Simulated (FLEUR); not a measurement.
**NbRh: equation of state with r2SCAN**

NbRh:

```
CELL_PARAMETERS angstrom
2.84200 0.00000 0.00000
0.00000 2.84200 0.00000
0.00000 0.00000 3.80900
ATOMIC_POSITIONS crystal
Rh 0.50000 0.50000 0.50000
Nb 0.00000 0.00000 0.00000
```

- Program: FLEUR MaX-R8.1 (later development tree)
- Task: equation of state
- Functional: r2SCAN
- Potentials or basis: all-electron
- Basis: FLAPW
- Kmax: 4.17 1/bohr
- k mesh: 9 × 9 × 7
- Occupations: fermi-dirac, width 0.05 eV
- Spin: no spin polarisation
- Gmax: 12.9 1/bohr
- Muffin-tin radii: Rh 2.35, Nb 2.35 bohr
- lmax: Rh 10, Nb 10
- lnonsphr: Rh 10, Nb 10
- Local orbitals a species: Rh 5, Nb 5

| Quantity | Value |
| --- | --- |
| Equilibrium volume | 15.62 Å³/atom |
| Bulk modulus at fixed shape and positions | 235 GPa |

Energy against volume, from the lowest point:
| volume (Å³/atom) | energy (meV/atom) |
| --- | --- |
| 14.460 | 70.24 |
| 14.767 | 35.23 |
| 15.383 | 0.00 |
| 15.998 | 3.62 |
| 16.306 | 17.59 |

Caveat: the meta-GGA is that of a development version, with a GGA for the radial functions and cores and without core tails; the cell was scaled at fixed shape and fractional positions, which overstates the stiffness of a crystal with free parameters, most of all of layers and chains.
